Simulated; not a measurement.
## AlGaN2 (P3m1), symmetry broken, then relaxed

Level of theory: DFT LDA, scalar-relativistic, plane waves, PAW. The runs took a 420 eV cutoff, a Γ-centred 8×4×4 mesh and Gaussian smearing (0.05 eV). No spin polarisation. Energies are free energies at this smearing, counted from the undisturbed cell; pressure is positive in compression.

Zero of the scan (relaxed at this level; it needn't be the usual structure):

```
Al Ga N
1.0
    -3.11940    0.00000    0.00000
     0.00000    0.00000   -5.05209
     0.00000   -5.40296    0.00000
Al Ga N
2 2 4
Direct
  0.00000 0.00048 0.00000
  0.50000 0.00048 0.50000
  0.00000 0.50280 0.33333
  0.50000 0.50280 0.83333
  0.00000 0.88716 0.33333
  0.50000 0.88716 0.83333
  0.00000 0.37316 0.00000
  0.50000 0.37316 0.50000
```

The atoms are displaced (Å, in the unstrained cell):

| atom | ux | uy | uz |
| --- | --- | --- | --- |
| Al1 | 0.013 | 0.021 | -0.011 |
| Al2 | -0.013 | -0.021 | 0.011 |
| Ga3 | 0.007 | -0.005 | 0.006 |
| Ga4 | -0.007 | 0.005 | -0.006 |
| N5 | -0.006 | 0.023 | 0.007 |
| N6 | 0.006 | -0.023 | -0.007 |
| N7 | 0.003 | 0.001 | -0.031 |
| N8 | -0.003 | -0.001 | 0.031 |

Cell and atoms are then relaxed.

Problem. Does the relaxation return to the undisturbed structure?

Solution. Yes (up to a choice of domain or origin): same space group and volume, and an energy 0.0 meV/atom from it. The disturbance itself cost 5.2 meV/atom. The final space group reads P3m1 (tolerance 0.05 Å) and the volume changes by -0.01 %.

Final structure:

```
Al Ga N
1.0
    -3.11919    0.00003   -0.00004
    -0.00006   -0.00014   -5.05251
     0.00005   -5.40229   -0.00015
Al Ga N
2 2 4
Direct
  0.00000 0.00051 0.99999
  0.49999 0.00047 0.50000
  0.99999 0.50283 0.33334
  0.50000 0.50280 0.83333
  0.00002 0.88708 0.33334
  0.49997 0.88716 0.83334
  0.00000 0.37317 0.00001
  0.50001 0.37316 0.49999
```

The relaxation, step by step (energy from the first step; small jumps at an unchanged geometry come where the plane waves are selected anew for the new cell):

| step | ΔE (meV/atom) | largest force component (eV/Å) | pressure (GPa) |
| --- | --- | --- | --- |
| 1 | 0.0 | 0.576 | 0.06 |
| 2 | -4.3 | 0.241 | -0.06 |
| 3 | -5.2 | 0.005 | 0.02 |
| 4 | -5.2 | 0.006 | 0.02 |

Frames along the relaxation (Å, eV/Å):

```xyz
8
Lattice="-3.119 0.000 0.000 0.000 0.000 -5.052 0.000 -5.403 0.000" Properties=species:S:1:pos:R:3:forces:R:3 pbc="T T T" step=1
Al    0.013    0.021   -0.014   -0.165   -0.576   -0.185
Al   -1.573   -2.723    0.009    0.141    0.570    0.190
Ga   -3.112   -1.806   -2.535   -0.154    0.062   -0.011
Ga   -1.567   -4.497   -2.546    0.168   -0.057    0.012
N    -3.126   -1.778   -4.475   -0.018   -0.534   -0.072
N    -1.554   -4.526   -4.489    0.040    0.533    0.089
N     0.003    0.001   -1.916   -0.110    0.082    0.483
N    -1.562   -2.703   -1.854    0.099   -0.080   -0.507
8
Lattice="-3.120 0.000 0.000 0.000 0.000 -5.054 0.000 -5.403 0.000" Properties=species:S:1:pos:R:3:forces:R:3 pbc="T T T" step=2
Al    0.005    0.008    0.005   -0.091   -0.241   -0.215
Al   -1.565   -2.709   -0.011    0.077    0.230    0.227
Ga   -3.116   -1.798   -2.541   -0.095   -0.094    0.016
Ga   -1.564   -4.506   -2.542    0.101    0.099   -0.017
N    -3.121   -1.796   -4.479   -0.039   -0.139   -0.109
N    -1.560   -4.508   -4.489    0.053    0.149    0.117
N     0.002    0.002   -1.891   -0.082   -0.010    0.169
N    -1.562   -2.704   -1.880    0.077    0.004   -0.188
8
Lattice="-3.119 0.000 0.000 0.000 0.000 -5.053 0.000 -5.402 0.000" Properties=species:S:1:pos:R:3:forces:R:3 pbc="T T T" step=3
Al    0.000    0.000   -0.003    0.001   -0.002    0.000
Al   -1.560   -2.701   -0.002   -0.001    0.002   -0.003
Ga   -3.119   -1.801   -2.541    0.000    0.000    0.003
Ga   -1.560   -4.502   -2.541    0.001    0.000   -0.001
N    -3.119   -1.801   -4.482    0.001    0.000   -0.005
N    -1.560   -4.502   -4.483   -0.001    0.000    0.002
N     0.000    0.000   -1.885    0.000    0.000    0.001
N    -1.560   -2.701   -1.886    0.000   -0.001    0.003
8
Lattice="-3.119 0.000 0.000 0.000 0.000 -5.053 0.000 -5.402 0.000" Properties=species:S:1:pos:R:3:forces:R:3 pbc="T T T" step=4
Al    0.000    0.000   -0.003    0.001   -0.002    0.000
Al   -1.560   -2.701   -0.002   -0.001    0.001   -0.003
Ga   -3.119   -1.801   -2.541    0.000    0.001    0.003
Ga   -1.560   -4.502   -2.541    0.001    0.000   -0.001
N    -3.119   -1.801   -4.482    0.001    0.000   -0.006
N    -1.560   -4.502   -4.483   -0.001    0.000    0.002
N     0.000    0.000   -1.885    0.000    0.000    0.001
N    -1.560   -2.701   -1.886    0.000   -0.001    0.003
```

Cost: 3 runs of about 3.2 core-minutes in all, on Intel Xeon Processor @ 2.50GHz (Skylake/Cascade Lake) (shared hosts).